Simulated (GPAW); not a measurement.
Runs of GPAW 26.7.0 on Pt. It takes space group Fm-3m (No. 225, cubic). The conventional cell has a = 3.922 Å, b = 3.922 Å, c = 3.922 Å, α = 90.00°, β = 90.00°, γ = 90.00°. Pt (site symmetry m-3m) has 12 Pt at 2.77 Å as nearest neighbours. 

```csv
task,level,potentials or basis,spin,cell,k mesh,band path,band points,spin axis theta (degrees),spin axis phi (degrees),optimizer,gap on the mesh (eV),pressure (GPa),relaxed volume (Å³/atom)
band structure,r2SCAN,"GPAW PAW data sets (gpaw-data 1.2.1), pw","SOC, no magnetisation",as given,9 × 9 × 9,"GXWKGLUWLK,UX",80,90,0,-,-,(c),-
band structure,PBEsol,"PAW data sets generated in the run's folder for this functional, pw","SOC, no magnetisation",as given,9 × 9 × 9,"GXWKGLUWLK,UX",80,54.7,45,-,-,-1.5,-
band structure,RPBE,"the program's PAW data sets (release 1.2.1) made for this functional, pw",off,as given,12 × 12 × 12,"GXWKGLUWLK,UX",80,-,-,-,-,14.5,-
relaxation of cell and atoms,PBEsol+D4,"PAW data sets generated in the run's folder for this functional, pw",off,relaxed to 5 GPa,12 × 12 × 12,-,-,-,-,LBFGS,none,5.0,-
relaxation of cell and atoms,PBEsol,"PAW data sets generated in the run's folder for this functional, pw",off,relaxed,12 × 12 × 12,-,-,-,-,BFGS,none,0.1,(a)
band structure,LDA,"the program's PAW data sets (release 1.2.1) made for this functional, pw",off,as given,12 × 12 × 12,"GXWKGLUWLK,UX",100,-,-,-,-,(b),-
relaxation of cell and atoms,revPBE,"the program's PAW data sets (release 1.2.1) made for this functional, pw",off,relaxed,12 × 12 × 12,-,-,-,-,LBFGS,none,-0.1,15.85
relaxation of cell and atoms,RPBE+D3(BJ),"the program's PAW data sets (release 1.2.1) made for this functional, pw",off,relaxed to 5 GPa,12 × 12 × 12,-,-,-,-,FIRE,none,4.9,-
relaxation of cell and atoms,PBEsol+D3(BJ),"PAW data sets generated in the run's folder for this functional, pw",off,relaxed to 1 GPa,12 × 12 × 12,-,-,-,-,FIRE,none,0.9,-
relaxation of cell and atoms,RPBE,"the program's PAW data sets (release 1.2.1) made for this functional, pw",off,relaxed to 1 GPa,12 × 12 × 12,-,-,-,-,FIRE,none,1.0,-
band structure,BLYP,"PAW data sets generated in the run's folder for this functional, pw",off,as given,12 × 12 × 12,"GXWKGLUWLK,UX",60,-,-,-,-,24.2,-
relaxation of cell and atoms,LDA,"the program's PAW data sets (release 1.2.1) made for this functional, pw",off,relaxed,12 × 12 × 12,-,-,-,-,BFGS,none,0.0,14.71
```

Alike in all rows: cutoff (eV) 600; smearing fermi-dirac 0.05 eV.

Problem. Estimate the missing entries.

Solution. (a) 15.02; (b) -7.0; (c) 5.5.

Caveats: the real-space grid changes only in steps as the cell moves (some runs); spin-orbit coupling is left out, which moves the levels of the heavy elements (some runs); pairwise dispersion overbinds metals, which lowers pressure and volume (some runs); spin-orbit coupling was added after a scalar SCF, so levels and gaps hold it while energy, forces, pressure and moments don't (some runs); this program's spin-orbit splittings come out too wide for heavy elements (some runs); the PAW data sets were made with another functional, which shifts forces and pressure a little (some runs); so large a pressure means that the cell lies far from this level's equilibrium, or that cutoff or potentials fall short (some runs).

A k mesh can miss the band edges, and rows without SOC leave out spin-orbit coupling on Pt.

A gap of «none» marks a metal or a gap under the smearing width.

Runs at the PBE level aren't shown here.

Time and hardware: 12 timed runs behind this took 18 s to 3.9 min of wall time each (median 29 s), on one thread of Arm Neoverse V1. Among them: BLYP band structure, 18 s; PBEsol band structure, 18 s; PBEsol cell relaxation, 24 s; r2SCAN band structure, 34 s; PBEsol+D3(BJ) cell relaxation, 1.7 min; RPBE+D3(BJ) cell relaxation, 3.9 min. Each time covers all that its run computed. The hosts were shared with other jobs.
